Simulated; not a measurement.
The system is YbNi2.

```xyz
6
Lattice="0.0000 3.5495 3.5495 3.5495 0.0000 3.5495 3.5495 3.5495 0.0000" Properties=species:S:1:pos:R:3 pbc="T T T"
Yb    5.3243    5.3243    5.3243
Yb    3.5495    3.5495    3.5495
Ni    2.6621    0.8874    2.6621
Ni    2.6621    2.6621    0.8874
Ni    0.8874    2.6621    2.6621
Ni    0.8874    0.8874    0.8874
```

Base run:

- Program: an electronic-structure code
- Functional: PBE
- Potentials or basis: built-in PAW
- Cutoff: 420 eV (not typed: the program's choice for these potentials)
- k mesh: 6 × 6 × 6
- Occupations: fermi-dirac, width 0.05 eV
- Spin: collinear spin, ferromagnetic start
- Starting moments: [1.25, 1.25, 1.25, 1.25, 1.25, 1.25] μB
- Fixed moment: 7.5 μB

Its results: pressure 9.2 GPa; site moments Yb +0.87; Ni +1.14 μB.

After a change of settings the same cell gave: pressure 11.4 GPa; site moments Yb +1.06; Ni +1.32 μB. Which change was it?
A. fixed moment from 7.5 μB to 3 μB; moments at the start from [1.25, 1.25, 1.25, 1.25, 1.25, 1.25] to [0.5, 0.5, 0.5, 0.5, 0.5, 0.5]
B. fixed moment from 7.5 μB to 12 μB; moments at the start from [1.25, 1.25, 1.25, 1.25, 1.25, 1.25] to [2.0, 2.0, 2.0, 2.0, 2.0, 2.0]
C. fixed moment from 7.5 μB to 4.5 μB; moments at the start from [1.25, 1.25, 1.25, 1.25, 1.25, 1.25] to [0.75, 0.75, 0.75, 0.75, 0.75, 0.75]
D. fixed moment from 7.5 μB to 9 μB; moments at the start from [1.25, 1.25, 1.25, 1.25, 1.25, 1.25] to [1.5, 1.5, 1.5, 1.5, 1.5, 1.5]

D.

Caveats: the total moment is fixed, so each spin has its own Fermi level; the thresholds are loose for stress.

Run times: 7 timed runs behind this (PBE single point; inputs of 6 atoms) took 18 to 26 s of wall time each (median 21 s), on 2 threads of Arm Neoverse V1. Launch command: `dft run input.yaml --threads 2 --pin off --max-ram 5632MiB --backend cpu --events-out ev --progress --plain --runs-dir out`. The hosts were shared with other jobs. The program was a development build.
